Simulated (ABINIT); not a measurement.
# GeP3 (R-3m) in ABINIT: reference runs

How does GeP3 come out in PBE? The cell is run as given and disturbed.

All numbers are computed with ABINIT 10.8.3 (patched build); they aren't measurements. Logs are shortened: lines on timing, memory, paths and dates and some standing lists are left out, and cuts for length are marked. The log counts tension as positive stress, the text compression.

## Step 1: Starting point

It takes space group R-3m (No. 166, trigonal). Conventional cell: a = 7.050 Å, b = 7.050 Å, c = 9.932 Å, α = 90.00°, β = 90.00°, γ = 120.00°. Around Ge (site symmetry 3m) lie 6 P at 2.50 to 2.85 Å. P (site symmetry m) is surrounded by 2 P at 2.11 Å.

## Step 2: Single point, PBE

Contents of run.abi:

```
# Pseudopotentials
pp_dirpath "./"
pseudos "Ge.GGA_PBE-JTH.xml, P.GGA_PBE-JTH.xml"

# Structure
structure "poscar:POSCAR"
natom 8

# Plane-wave basis
ecut 598.650497 eV
pawecutdg 44.0

# k points
kptopt 1
ngkpt 5 5 5
nshiftk 1
shiftk 0.0 0.0 0.0

# Exchange and correlation
ixc 11

# Bands and occupations
nband 35
occopt 3
tsmear 0.00183747

# SCF cycle
nstep 100
tolvrs 1.0e-9

# Output
iomode 3
prtwf 0
prteig 0
prtebands 0
enunit 2
prtvol 2
prtden 1
prtvha 1
prtvclmb 1
prtpot 1
```

Contents of POSCAR:

```
GeP3
1.0
    3.5250000000      2.0351596989      3.3106666667
   -3.5250000000      2.0351596989      3.3106666667
    0.0000000000     -4.0703193978      3.3106666667
Ge P
2 6
Direct
    0.7310000000      0.7310000000      0.7310000000  Ge
    0.2690000000      0.2690000000      0.2690000000  Ge
    0.2030000000      0.2030000000      0.7480000000  P
    0.7480000000      0.2030000000      0.2030000000  P
    0.2030000000      0.7480000000      0.2030000000  P
    0.2520000000      0.7970000000      0.7970000000  P
    0.7970000000      0.7970000000      0.2520000000  P
    0.7970000000      0.2520000000      0.7970000000  P
```

Potentials or basis: JTH PAW PBE v2.0.

Run with:

```sh
$ abinit run.abi > log 2>&1
```

run.abo:

```text
.Version 10.8.3 of ABINIT
 Symmetries : space group R-3 m (#166); Bravais hR (rhombohedral)
================================================================================
 Values of the parameters that define the memory need of the present run
     intxc =       0    ionmov =       0      iscf =      17    lmnmax =      18
     lnmax =       6     mgfft =      45  mpssoang =       3    mqgrid =    3001
     natom =       8  nloc_mem =       2    nspden =       1   nspinor =       1
    nsppol =       1      nsym =      12    n1xccc =       1    ntypat =       2
    occopt =       3   xclevel =       2
       mpw =        4757          nfft =       91125          nkpt =          19
 PAW method is used; the additional fine FFT grid is defined by:
   mgfftf=        60    nfftf =    216000
================================================================================
================================================================================

--------------------------------------------------------------------------------
------------- Echo of variables that govern the present computation ------------
--------------------------------------------------------------------------------
 -outvars: echo values of preprocessed input variables --------
            acell      1.0000000000E+00  1.0000000000E+00  1.0000000000E+00 Bohr
              amu      7.26100000E+01  3.09737620E+01
             ecut      2.20000000E+01 Hartree
           enunit           2
              ixc          11
         kptrlatt        5    0    0      0    5    0      0    0    5
          kptrlen      4.95742680E+01
            natom           8
            nband          35
            ngfft          45      45      45
          ngfftdg          60      60      60
             nkpt          19
            nstep         100
             nsym          12
           ntypat           2
           occopt           3
        pawecutdg      4.40000000E+01 Hartree
         pawxcdev           0
        prtebands           0
           prteig           0
           prtpot           1
         prtvclmb           1
           prtvha           1
           prtvol           2
            prtwf           0
            rprim      6.6612845938E+00  3.8458944534E+00  6.2562532942E+00
                      -6.6612845938E+00  3.8458944534E+00  6.2562532942E+00
                       0.0000000000E+00 -7.6917889068E+00  6.2562532942E+00
          spgroup         166
           tolvrs      1.00000000E-09
           tsmear      1.83747000E-03 Hartree
            typat      1  1  2  2  2  2  2  2
           useylm           1
           xangst      5.2375149648E-17  1.0816854456E-16  7.2602920001E+00
                      -5.2375149648E-17 -3.3411666021E-16  2.6717080000E+00
                       2.5450961992E-18 -2.2183240718E+00  3.8205093334E+00
                       1.9211250000E+00  1.1091620359E+00  3.8205093334E+00
                      -1.9211250000E+00  1.1091620359E+00  3.8205093334E+00
                      -1.9211250000E+00 -1.1091620359E+00  6.1114906667E+00
                      -1.7903366267E-16  2.2183240718E+00  6.1114906667E+00
                       1.9211250000E+00 -1.1091620359E+00  6.1114906667E+00
            xcart      9.8974688638E-17  2.0440892466E-16  1.3719963474E+01
                      -9.8974688638E-17 -6.3138898190E-16  5.0487964084E+00
                       4.8095347805E-18 -4.1920249542E+00  7.2197163015E+00
                       3.6304001036E+00  2.0960124771E+00  7.2197163015E+00
                      -3.6304001036E+00  2.0960124771E+00  7.2197163015E+00
                      -3.6304001036E+00 -2.0960124771E+00  1.1549043581E+01
                      -3.3832458976E-16  4.1920249542E+00  1.1549043581E+01
                       3.6304001036E+00 -2.0960124771E+00  1.1549043581E+01
             xred      7.3100000000E-01  7.3100000000E-01  7.3100000000E-01
                       2.6900000000E-01  2.6900000000E-01  2.6900000000E-01
                       2.0300000000E-01  2.0300000000E-01  7.4800000000E-01
                       7.4800000000E-01  2.0300000000E-01  2.0300000000E-01
                       2.0300000000E-01  7.4800000000E-01  2.0300000000E-01
                       2.5200000000E-01  7.9700000000E-01  7.9700000000E-01
                       7.9700000000E-01  7.9700000000E-01  2.5200000000E-01
                       7.9700000000E-01  2.5200000000E-01  7.9700000000E-01
            znucl       32.00000   15.00000

================================================================================

[... 536 lines left out ...]
   2.00000    2.00000    2.00000    2.00000    2.00000    2.00000    2.00000    2.00000
   2.00000    2.00000    2.00000    2.00000    2.00000    2.00000    2.00000    2.00000
   2.00000    2.00000    2.00000    2.00000    0.01312    0.00003    0.00000    0.00000
   0.00000    0.00000    0.00000
 Fermi (or HOMO) energy (eV) =   8.78649   Average Vxc (eV)= -10.30247
 Eigenvalues (   eV  ) for nkpt=  19  k points:
 kpt#   1, nband= 35, wtk=  0.00800, kpt=  0.0000  0.0000  0.0000 (reduced coord)
 -16.21743  -16.21743  -16.21489  -16.21489  -16.20586  -16.20496  -16.20045  -16.20045
 -16.19806  -16.19806   -7.10862   -4.18947   -4.18947   -1.35229   -0.79043   -0.79043
  -0.20540    2.87191    2.87191    3.41181    3.90496    3.99368    4.44602    4.44602
   5.13995    5.13995    6.07049    6.82434    6.92026    6.92026    9.47636    9.80647
   9.80647   10.86630   12.20457
 kpt#   2, nband= 35, wtk=  0.04800, kpt=  0.2000  0.0000  0.0000 (reduced coord)
 -16.21713  -16.21684  -16.21505  -16.21465  -16.20590  -16.20521  -16.20027  -16.20023
 -16.19831  -16.19826   -6.97122   -4.51157   -4.13919   -1.74003   -0.85742   -0.46797
   0.38176    2.43679    2.58685    3.39757    3.51033    3.77439    4.58203    4.85467
   5.08406    5.39403    6.21957    6.44347    6.63987    8.14261    9.82209   10.40642
  10.63429   11.36845   11.59802
 kpt#   3, nband= 35, wtk=  0.04800, kpt=  0.4000  0.0000  0.0000 (reduced coord)
 -16.21653  -16.21568  -16.21563  -16.21447  -16.20592  -16.20535  -16.19993  -16.19971
 -16.19876  -16.19876   -6.65982   -5.11069   -4.05091   -1.79544   -0.99732   -0.56420
   1.55482    2.32670    2.36774    2.86027    2.86836    3.70635    4.07125    4.74800
   4.92598    6.12152    6.40169    6.76500    7.84738    9.02671   10.18011   10.77992
[... 82 lines left out ...]
  -0.03066    1.03319    3.02086    3.09880    4.16137    4.63700    4.86091    5.53386
   6.24537    6.87456    7.07973    7.08162    8.45323    9.65917    9.89418   10.25281
  10.52583   11.23431   11.52923
 kpt#  18, nband= 35, wtk=  0.01600, kpt=  0.4000  0.4000  0.4000 (reduced coord)
 -16.21490  -16.21490  -16.21411  -16.21411  -16.20662  -16.20523  -16.19997  -16.19997
 -16.19901  -16.19901   -6.22101   -4.45885   -4.45885   -1.76157   -1.76157   -1.60760
  -1.09126   -0.03719    4.13524    4.56936    4.56936    5.58250    5.68232    5.68232
   7.14900    7.14900    7.96706    7.96706    8.05287    9.44002    9.88967    9.88967
  10.47904   10.55048   10.55158
 kpt#  19, nband= 35, wtk=  0.04800, kpt= -0.4000  0.4000  0.4000 (reduced coord)
 -16.21483  -16.21469  -16.21426  -16.21418  -16.20640  -16.20538  -16.20014  -16.20006
 -16.19887  -16.19875   -6.12122   -4.67350   -4.48598   -2.26880   -1.67249   -1.09451
  -0.66472   -0.10896    3.82803    4.50663    4.71725    4.95536    5.79022    6.12694
   6.39311    6.96145    7.81658    8.01812    9.03749    9.33520    9.83620   10.03931
  10.04472   10.37852   10.44443
 Total charge density [el/Bohr^3]
)     Maximum=    1.6505E+00  at reduced coord.    0.7333    0.7333    0.7333
)Next maximum=    1.6505E+00  at reduced coord.    0.2667    0.2667    0.2667
)     Minimum=   -1.6438E-02  at reduced coord.    0.7500    0.2000    0.2000
)Next minimum=   -1.6438E-02  at reduced coord.    0.2000    0.7500    0.2000
   Integrated=    5.8000E+01

--- !EnergyTerms
iteration_state     : {dtset: 1, }
comment             : Components of total free energy in Hartree
kinetic             :  2.84245050606729E+01
hartree             :  5.11384810377304E+01
xc                  : -1.82880689412938E+01
Ewald energy        : -1.37341715441410E+02
psp_core            :  2.60498570704469E+00
local_psp           : -1.64438535672013E+02
PAW spherical_terms :  6.76174176310662E+00
internal            : -2.31138606486163E+02
'-kT*entropy'       : -3.39604555118377E-04
total_energy        : -2.31138946090718E+02
total_energy_eV     : -6.28961113856350E+03
...

--- !EnergyTermsDC
iteration_state     : {dtset: 1, }
comment             : '"Double-counting" decomposition of free energy'
band_energy         : -8.98620366414436E+00
Ewald energy        : -1.37341715441410E+02
psp_core            :  2.60498570704469E+00
xc_dc               : -4.89759270561819E+01
PAW spherical_terms : -3.84397457297880E+01
internal            : -2.31138606184480E+02
'-kT*entropy'       : -3.39604555118377E-04
total_energy_dc     : -2.31138945789035E+02
total_energy_dc_eV  : -6.28961113035429E+03
...

--- !EnergyTermsWithPAWCore
iteration_state     : {dtset: 1, }
comment             : 'Components of total free energy, including PAW core contributions'
Total energy        : -6.25057105658020E+03
Total energy DC     : -6.25057105627852E+03
Total energy (eV)   : -1.70086703278553E+05
Total energy DC (eV): -1.70086703270344E+05
...

 Cartesian components of stress tensor (hartree/bohr^3)
  sigma(1 1)= -2.89617969E-04  sigma(3 2)=  0.00000000E+00
  sigma(2 2)= -2.89617969E-04  sigma(3 1)=  0.00000000E+00
  sigma(3 3)= -1.89468848E-04  sigma(2 1)=  0.00000000E+00

-Cartesian components of stress tensor (GPa)         [Pressure=  7.5387E+00 GPa]
- sigma(1 1)= -8.52085482E+00  sigma(3 2)=  0.00000000E+00
- sigma(2 2)= -8.52085482E+00  sigma(3 1)=  0.00000000E+00
- sigma(3 3)= -5.57436596E+00  sigma(2 1)=  0.00000000E+00

== END DATASET(S) ==============================================================
================================================================================

 -outvars: echo values of variables after computation  --------
            acell      1.0000000000E+00  1.0000000000E+00  1.0000000000E+00 Bohr
           etotal     -2.3113894579E+02
            fcart      1.8929879450E-18  1.0162962966E-18  4.6560309305E-03
                       1.2299347896E-18  1.3198385449E-18 -4.6560309305E-03
                      -3.7367784683E-18  2.6168118802E-02  2.6183750680E-02
                      -2.2662255652E-02 -1.3084059401E-02  2.6183750680E-02
                       2.2662255652E-02 -1.3084059401E-02  2.6183750680E-02
                       2.2662255652E-02  1.3084059401E-02 -2.6183750680E-02
                       6.3388636822E-18 -2.6168118802E-02 -2.6183750680E-02
                      -2.2662255652E-02  1.3084059401E-02 -2.6183750680E-02
            rprim      6.6612845938E+00  3.8458944534E+00  6.2562532942E+00
                      -6.6612845938E+00  3.8458944534E+00  6.2562532942E+00
                       0.0000000000E+00 -7.6917889068E+00  6.2562532942E+00
           strten     -2.8961796852E-04 -2.8961796853E-04 -1.8946884776E-04
                       0.0000000000E+00  0.0000000000E+00  0.0000000000E+00
           xangst      5.2375149648E-17  1.0816854456E-16  7.2602920001E+00
                      -5.2375149648E-17 -3.3411666021E-16  2.6717080000E+00
                       2.5450961992E-18 -2.2183240718E+00  3.8205093334E+00
                       1.9211250000E+00  1.1091620359E+00  3.8205093334E+00
                      -1.9211250000E+00  1.1091620359E+00  3.8205093334E+00
                      -1.9211250000E+00 -1.1091620359E+00  6.1114906667E+00
                      -1.7903366267E-16  2.2183240718E+00  6.1114906667E+00
                       1.9211250000E+00 -1.1091620359E+00  6.1114906667E+00
             xred      7.3100000000E-01  7.3100000000E-01  7.3100000000E-01
                       2.6900000000E-01  2.6900000000E-01  2.6900000000E-01
                       2.0300000000E-01  2.0300000000E-01  7.4800000000E-01
                       7.4800000000E-01  2.0300000000E-01  2.0300000000E-01
                       2.0300000000E-01  7.4800000000E-01  2.0300000000E-01
                       2.5200000000E-01  7.9700000000E-01  7.9700000000E-01
                       7.9700000000E-01  7.9700000000E-01  2.5200000000E-01
                       7.9700000000E-01  2.5200000000E-01  7.9700000000E-01
 Calculation completed.
```

Run time: 2.7 min. Hardware: 1 thread of Arm Neoverse V2, shared host; peak memory 0.27 GiB.

Results:

* Free energy: -6289.6111 eV
* Pressure: 7.5 GPa
* Largest force: 1.904 eV/Å
* Band gap on the k mesh: none (metal or under the smearing width)
* Valence electrons inside the program's atomic spheres: Ge 12.22; P 1.59

Forces on the atoms (eV/Å):
```
Ge   0.000  0.000  0.239
Ge   0.000  0.000 -0.239
P    0.000  1.346  1.346
P   -1.165 -0.673  1.346
P    1.165 -0.673  1.346
P    1.165  0.673 -1.346
P    0.000 -1.346 -1.346
P   -1.165  0.673 -1.346
```

Stress tensor (GPa, compression positive):
```
8.52 0.00 0.00
0.00 8.52 0.00
0.00 0.00 5.57
```

Caveat: forces of over 1 eV/Å show positions far from the minimum, so gaps and moduli don't describe the material at rest.

## Step 3: Single point, PBE (atoms moved at random, drawn with an rms of 0.05 Å)

Contents of run.abi:

```
# Pseudopotentials
pp_dirpath "./"
pseudos "Ge.GGA_PBE-JTH.xml, P.GGA_PBE-JTH.xml"

# Structure
acell 3*1.0 Angstrom
rprim
     3.5250000000     2.0351596989     3.3106666667
    -3.5250000000     2.0351596989     3.3106666667
     0.0000000000    -4.0703193978     3.3106666667
ntypat 2
znucl 32 15
natom 8
typat 1 1 2 2 2 2 2 2
xcart
    -0.0643946381    -0.1306104214    13.8135194766
     0.0401742074    -0.0251559956     5.0599012546
    -0.0212228527    -4.1863176440     7.2121649989
     3.5710347329     2.0887745023     7.2430583777
    -3.5285024308     1.9915156776     7.2157560883
    -3.7352087529    -2.0726448210    11.5243876791
     0.0358243885     4.1828947979    11.5289172065
     3.5479667044    -2.0750869640    11.4539735483
chkprim 0
chksymtnons 0
tolsym 1.0e-6

# Plane-wave basis
ecut 22.0
pawecutdg 44.0

# k points
kptopt 1
ngkpt 5 5 5
nshiftk 1
shiftk 0.0 0.0 0.0

# Exchange and correlation
ixc 11

# Bands and occupations
nband 35
occopt 3
tsmear 0.05 eV

# SCF cycle
nstep 100
tolvrs 1.0e-9

# Output
iomode 3
prtwf 0
prtden 0
prteig 0
prtebands 0
enunit 1
```

Potentials or basis: JTH PAW PBE v2.0.

Run with:

```sh
$ abinit run.abi > log 2>&1
```

run.abo:

```text
.Version 10.8.3 of ABINIT
 Symmetries : space group P1 (#  1); Bravais aP (primitive triclinic)
================================================================================
 Values of the parameters that define the memory need of the present run
     intxc =       0    ionmov =       0      iscf =      17    lmnmax =      18
     lnmax =       6     mgfft =      45  mpssoang =       3    mqgrid =    3001
     natom =       8  nloc_mem =       2    nspden =       1   nspinor =       1
    nsppol =       1      nsym =       1    n1xccc =       1    ntypat =       2
    occopt =       3   xclevel =       2
       mpw =        4757          nfft =       91125          nkpt =          63
 PAW method is used; the additional fine FFT grid is defined by:
   mgfftf=        60    nfftf =    216000
================================================================================
================================================================================

--------------------------------------------------------------------------------
[... 337 lines left out ...]
                      -3.5250000000E+00  2.0351596989E+00  3.3106666667E+00
                       0.0000000000E+00 -4.0703193978E+00  3.3106666667E+00
           strten     -2.5090059001E-04 -2.0723288112E-04 -1.4083955741E-04
                      -5.0541138585E-05  2.8379887333E-05  5.7441220305E-06
           xangst     -3.4076174964E-02 -6.9116058464E-02  7.3097997044E+00
                       2.1259275008E-02 -1.3311979580E-02  2.6775844315E+00
                      -1.1230649992E-02 -2.2153038933E+00  3.8165133561E+00
                       1.8897101987E+00  1.1053318646E+00  3.8328614281E+00
                      -1.8672030737E+00  1.0538647110E+00  3.8184136788E+00
                      -1.9765873487E+00 -1.0967964048E+00  6.0984433253E+00
                       1.8957449976E-02  2.2134926012E+00  6.1008402479E+00
                       1.8775031237E+00 -1.0980887312E+00  6.0611817719E+00
             xred      7.2549099951E-01  7.3515799950E-01  7.4730499949E-01
                       2.7151699982E-01  2.6548599982E-01  2.7177199981E-01
                       2.0125199986E-01  2.0443799986E-01  7.4710299949E-01
                       7.4447399949E-01  2.0838599986E-01  2.0487099986E-01
                       2.0590899986E-01  7.3561199950E-01  2.1184599985E-01
                       2.4383199983E-01  8.0456599945E-01  7.9366099946E-01
                       7.9822099946E-01  7.9284299946E-01  2.5171899983E-01
                       7.8665399947E-01  2.5402899982E-01  7.9012099946E-01
 Calculation completed.
```

Wall time 8.1 min (1 thread of Arm Neoverse V2, shared host); peak memory 0.41 GiB.

What came out:

- Free energy: -6289.7454 eV
- Pressure: 5.9 GPa
- Largest force: 2.071 eV/Å
- Band gap on the k mesh: none (metal or under the smearing width)
- Valence electrons inside the program's atomic spheres: Ge 12.21, 12.24; P 1.59, 1.58

Forces in eV/Å, atoms in the order of the input:
```
Ge   0.020  0.337 -0.227
Ge   0.025 -0.052 -0.444
P   -0.661  1.129  1.319
P   -0.432 -0.368  0.739
P    0.521  0.102  0.965
P    1.761 -0.137 -1.080
P   -0.374 -1.370 -0.729
P   -0.860  0.359 -0.543
```

Levels at points of the mesh, in eV from the Fermi level:
| k point | band 27 | band 28 | band 29 | band 30 | band 31 | band 32 |
| --- | --- | --- | --- | --- | --- | --- |
| (0.00, 0.00, 0.00) | -2.72 | -2.02 | -1.86 | -1.58 | 0.89 | 1.05 |
